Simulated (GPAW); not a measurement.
Runs of GPAW 26.7.0 on TiO2. Symmetry: P4_2/mnm, No. 136, tetragonal system. Conventional cell: a = 4.600 Å, b = 4.600 Å, c = 2.959 Å, α = 90.00°, β = 90.00°, γ = 90.00°. Around Ti (site symmetry mmm) lie 6 O at 1.95 to 1.98 Å. O (site symmetry m2m) has 3 Ti at 1.95 to 1.98 Å as nearest neighbours. The cell is a database's computed one.

```tsv
task	level	potentials or basis	cell	optimizer	fmax	max steps	band path	band points	gap on the mesh (eV)	pressure (GPa)	relaxed volume (Å³/atom)	largest force (eV/Å)
relaxation of cell and atoms	BP86	PAW data sets generated in the run's folder for this functional, pw	relaxed	LBFGS	0.05 eV/Å	40	-	-	(c)	0.1	10.67	0.03
band structure	vdW-DF-cx	GPAW PAW data sets (gpaw-data 1.2.1), pw	as given	-	-	-	GXMGZRAZ,XR,MA	100	(b)	-	-	0.05
relaxation of cell and atoms	PBE+D4	GPAW PAW data sets (gpaw-data 1.2.1), pw	relaxed to -2 GPa	BFGS	0.01 eV/Å	60	-	-	1.86	-2.0	-	-
relaxation of cell and atoms	M06-L	GPAW PAW data sets (gpaw-data 1.2.1), pw	relaxed to -1 GPa	LBFGS	0.02 eV/Å	40	-	-	2.13	-1.1	-	0.01
band structure	OLYP	PAW data sets generated in the run's folder for this functional, pw	as given	-	-	-	GXMGZRAZ,XR,MA	60	1.90	(d)	-	(a)
relaxation of cell and atoms	OLYP+D3(BJ)	PAW data sets generated in the run's folder for this functional, pw	relaxed	FIRE	0.02 eV/Å	100	-	-	1.93	0.0	10.19	0.02
relaxation of cell and atoms	BLYP+D3	PAW data sets generated in the run's folder for this functional, pw	relaxed	FIRE	0.01 eV/Å	100	-	-	1.83	0.1	10.71	0.01
```

Alike in all rows: no spin polarisation; k mesh 4 × 4 × 6; cutoff (eV) 800; smearing fermi-dirac 0.05 eV.

Question: Estimate the missing entries.

Answer: (a) 0.06; (b) 1.85; (c) 1.84; (d) 7.1.

Caveats: the real-space grid changes only in steps as the cell moves (some runs); the PAW data sets were made with another functional, which shifts forces and pressure a little (some runs).

A k mesh can miss the band edges.

Wall-clock times with 6 atoms in the input: OLYP band structure, 2.2 min; vdW-DF-cx band structure, 3 min; BP86 cell relaxation, 6.4 min; PBE+D4 cell relaxation, 8.6 min; OLYP+D3(BJ) cell relaxation, 11 min; BLYP+D3 cell relaxation, 17 min; M06-L cell relaxation, 34 min. They ran on one thread of Arm Neoverse V1 or Arm Neoverse V2. This isn't a like-for-like benchmark. The hosts were shared with other jobs.
